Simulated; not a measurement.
How much do the gradients of K2MgH8C2O10 depend on the method?

Cell: a computed structure from the Materials Project (it need not be an observed phase).

```cif
data_K2MgH8C2O10
_symmetry_space_group_name_H-M 'P2_1/c'
_symmetry_Int_Tables_number 14
_cell_length_a 6.9482
_cell_length_b 6.2695
_cell_length_c 12.2589
_cell_angle_alpha 90.000
_cell_angle_beta 113.449
_cell_angle_gamma 90.000
loop_
_atom_site_label
_atom_site_type_symbol
_atom_site_symmetry_multiplicity
_atom_site_Wyckoff_symbol
_atom_site_fract_x
_atom_site_fract_y
_atom_site_fract_z
K K 4 e 0.2334 0.8513 0.8174
Mg Mg 2 c 0.0000 0.5000 0.0000
H7 H 4 e 0.6976 0.1762 0.9231
H8 H 4 e 0.2084 0.1994 0.9784
H9 H 4 e 0.5760 0.3956 0.8866
H10 H 4 e 0.1961 0.3416 0.8622
C C 4 e 0.7434 0.8495 0.8241
O27 O 4 e 0.7101 0.3332 0.9435
O28 O 4 e 0.6688 0.9192 0.9001
O29 O 4 e 0.1109 0.2832 0.9057
O30 O 4 e 0.8780 0.6942 0.8524
O31 O 4 e 0.3176 0.4372 0.7806
```

One atom of each set is listed.

First run. Level of theory: DFT, PBE, plane waves and PAW, scalar-relativistic, 420 eV cutoff, Γ-centred 3×4×2 k-points, Fermi–Dirac smearing 0.02 eV.

```
site  V_zz (10²¹ V/m²)     η
   K              1.17  0.13
  Mg             -0.68  0.59
  H7              2.55  0.13
  H8              2.15  0.14
  H9              3.11  0.12
 H10              2.52  0.13
   C              2.49  0.09
 O27            -12.47  0.76
 O28             11.94  0.76
 O29            -10.60  0.93
 O30             12.36  0.88
 O31             12.03  0.89
```

Second run. The same atoms and settings, except that the functional is r2SCAN and the cutoff is 500 eV.

(1) What does the second run give?

Results:

(1) 

| site | V_zz | η | change of V_zz |
| --- | --- | --- | --- |
| K | 1.26 | 0.11 | +0.09 |
| Mg | -0.70 | 0.57 | -0.02 |
| H7 | 2.46 | 0.14 | -0.09 |
| H8 | 2.04 | 0.15 | -0.11 |
| H9 | 3.02 | 0.12 | -0.09 |
| H10 | 2.42 | 0.13 | -0.10 |
| C | 2.99 | 0.08 | +0.50 |
| O27 | -12.74 | 0.77 | -0.27 |
| O28 | 12.44 | 0.76 | +0.50 |
| O29 | -10.93 | 0.92 | -0.33 |
| O30 | 12.83 | 0.87 | +0.47 |
| O31 | 12.49 | 0.89 | +0.46 |

The largest change of V_zz is on O28, from 11.94 to 12.44. In per cent, |V_zz| changes by +8 on K, +2 on Mg, -5 to -3 on H, +20 on C, +2 to +4 on O (all sites that start above 0.5).

The lattice is static: at room temperature water may turn and average the couplings of its hydrogen.
For the first run: The largest force is 0.4 eV/Å, so the atoms aren't at the calculated equilibrium and relaxing them would move these values.
For the second run: The largest force is 0.9 eV/Å, so the atoms aren't at the calculated equilibrium and relaxing them would move these values.

Timing: of two timed runs behind this (inputs of 46 atoms), the shorter took 90 s of wall time and the longer 3.1 min, on one thread of Arm Neoverse V2. Launch command: `dft run input.yaml --threads 1 --pin off --max-ram 3072MiB --backend cpu --events-out ev --progress --plain --runs-dir out`. The hosts were shared, so the times are rough. The program was a development build.
